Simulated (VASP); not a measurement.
Runs of VASP 6.6.1 on TiSe2. The structure is trigonal, space group P-3m1 (No. 164). Conventional cell: a = 3.536 Å, b = 3.536 Å, c = 6.004 Å, α = 90.00°, β = 90.00°, γ = 120.00°. Se (site symmetry 3m) has 3 Ti at 2.55 Å as nearest neighbours. Ti (site symmetry -3m) is surrounded by 6 Se at 2.55 Å. 

```csv
task,level,potentials or basis,k mesh,cutoff (eV),smearing,grid for exact exchange (PRECFOCK),exchange at q = 0,other keys,gap on the mesh (eV),pressure (GPa),largest force (eV/Å)
electric field gradients,LDA,"VASP PAW LDA potentials, release 64 (Se, Ti_sv)",9 × 9 × 5,520,gaussian 0.05 eV,-,-,-,none,-4.6,0.25
electron localisation function,r2SCAN,"VASP PAW PBE potentials, release 64 (Se, Ti_sv)",9 × 9 × 5,520,fermi-dirac 0.1 eV,-,-,BMIX = 0.5,none,1.0,0.14
density of states,B3LYP+D2,"VASP PAW PBE potentials, release 64 (Se, Ti_sv)",5 × 5 × 3,520,tetrahedron,Normal,default,-,(a),2.8,0.25
electron localisation function,TPSS+D3,"VASP PAW PBE potentials, release 64 (Se_GW, Ti_sv_GW)",9 × 9 × 5,550,methfessel-paxton 0.1 eV,-,-,ISMEAR = 1; SIGMA = 0.1; ALGO = Fast,none,(b),(c)
single point,PBEsol,"VASP PAW PBE potentials, release 64 (Se_GW, Ti_sv_GW)",9 × 9 × 5,550,gaussian 0.02 eV,-,-,-,none,-2.6,0.08
```

Alike in all rows: no spin polarisation; cell as given.

Task: Estimate the missing entries.

Result: (a) 0.42; (b) -1.3; (c) 0.12.

Caveats: the PAW data sets were made with another functional, which shifts forces and pressure a little (some runs); an odd mesh through Γ misses points on the zone boundary, where band edges often lie (some runs); this functional lacks dispersion, which binds the layers, so the pressure and a relaxed spacing across them are unreliable (some runs).

A k mesh can miss the band edges, and the runs leave out spin-orbit coupling on Se.

A gap of «none» marks a metal or a gap under the smearing width.

Cost: 5 timed runs behind this (inputs of 3 atoms) took 46 s to 24 min of wall time each (median 2.6 min), on one MPI rank of Intel Xeon Platinum 8488C (Sapphire Rapids). Among them: PBEsol single point, 53 s. Launch command of the longest: `mpirun -np 1 vasp_std > vasp.out`. The hosts were shared with other jobs.
